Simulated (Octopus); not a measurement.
**HfS2 in Octopus: the effect of potentials**

Crystal: HfS2.

```
Hf S
1.0
     3.63966    0.00000    0.00000
    -1.81983    3.15204    0.00000
     0.00000    0.00000    6.05556
Hf S
1 2
Direct
  0.00000 0.00000 0.00000
  0.33333 0.66667 0.23605
  0.66667 0.33333 0.76395
```

The cell is a database's computed one.

Alike in all runs:

| Quantity | Value |
| --- | --- |
| Program | Octopus 16.4 |
| Task | single point |
| Functional | PBE |
| Grid spacing | 0.140 × 0.140 × 0.144 Å |
| k mesh | 5 × 5 × 3 |
| Occupations | fermi-dirac, width 0.05 eV |
| Spin | no spin polarisation |

```csv
potentials,gap on the mesh (eV),largest force (eV/Å)
"pseudodojo_pbe (PseudoDojo 0.5, PBE)",1.31,0.19
sg15 (PBE),1.26,0.24
"pseudodojo_pbesol (PseudoDojo 0.4, PBEsol)",1.32,0.14
"pseudodojo_lda (PseudoDojo 0.4, LDA)",?,?
SPMS 1.0 (PBE),1.32,0.19
"in-house norm-conserving set (PBE, scalar relativistic) for Hf; pseudodojo_pbe (PseudoDojo 0.5, PBE) for S",1.28,0.32
```

**Question.** What does the run with potentials pseudodojo_lda (PseudoDojo 0.4, LDA) give?

**Answer.** gap on the mesh 1.35 eV; largest force 0.01 eV/Å.

Caveats: spin-orbit coupling is left out, which moves the levels of the heavy elements; an odd mesh through Γ misses points on the zone boundary, where band edges often lie; the potentials were made for another functional, which shifts forces and pressure (some runs).

The runs don't all hold the same shells in valence.

Time and hardware: 6 timed runs behind this (PBE single point; inputs of 3 atoms) took 74 s to 6.5 min of wall time each (median 86 s), on one thread of AMD EPYC 9R45 (Zen 5). Launch command: `OMP_NUM_THREADS=1 octopus > out.log`. The hosts were shared with other jobs.
